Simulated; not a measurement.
## KF (Carobbiite) under changes of volume

One of the cells (19.074 Å³/atom); the others are scaled copies at fixed shape and fractional positions:

```
K F
1.0
     0.00000    2.67185    2.67185
     2.67185    0.00000    2.67185
     2.67185    2.67185    0.00000
K F
1 1
Direct
  0.00000 0.00000 0.00000
  0.50000 0.50000 0.50000
```

| Property | Result |
| --- | --- |
| Program | unnamed code |
| Functional | r2SCAN |
| Potentials or basis | all-electron LAPW, scalar-relativistic |
| Cutoff | 204 eV (chosen from the basis error) |
| Basis error allowed | 0.001 eV/atom |
| k mesh | 9 × 9 × 9 |
| Occupations | fermi-dirac, width 0.05 eV |
| Spin | no spin polarisation |

| volume (Å³/atom) | energy over the lowest point (meV/atom) | pressure (GPa) | gap on the mesh (eV) |
| --- | --- | --- | --- |
| 17.929 | 4.76 | 1.9 | 7.18 |
| 18.311 | 1.38 | 1.0 | 7.06 |
| 18.692 | 0.00 | 0.2 | 6.94 |
| 19.074 | 0.37 | -0.5 | 6.83 |
| 19.455 | ? | ? | ? |
| 19.837 | 5.65 | -1.7 | 6.63 |
| 20.218 | 10.22 | -2.2 | 6.53 |

**Question.** What does the run at 19.455 Å³/atom give?

**Answer.** Energy over the lowest point 2.32 meV/atom; pressure -1.1 GPa; gap on the mesh 6.73 eV.

Worked out: A Birch-Murnaghan fit of order 3 (a polynomial in V^(-2/3)) to the other rows has its minimum at 18.80 Å³/atom with B0 = V·E''(V) = 35 GPa and B' = 4.8. It gives 2.31 meV/atom at 19.455 Å³/atom, against the run's 2.32, and -dE/dV = -1.1 GPa, against -1.1. A straight line through the other rows of the gap, of slope -5.39 eV per unit of ln V (its deformation potential), gives 6.73 eV, against the run's 6.73.

Energies are extrapolated to zero smearing.

Caveats: an odd mesh through Γ misses points on the zone boundary, where band edges often lie.

The runs don't all hold the same shells in valence.

Run times: 7 timed runs behind this (r2SCAN single point; inputs of 2 atoms) took 4.8 to 10 s of wall time each (median 6 s), on one thread of AMD EPYC 7R43 (Zen 3). Launch command: `dft run input.yaml --threads 1 --pin off --max-ram 3072MiB --backend cpu --events-out ev --progress --plain --runs-dir out`. The hosts were shared, so the times are rough. The program was a development build.
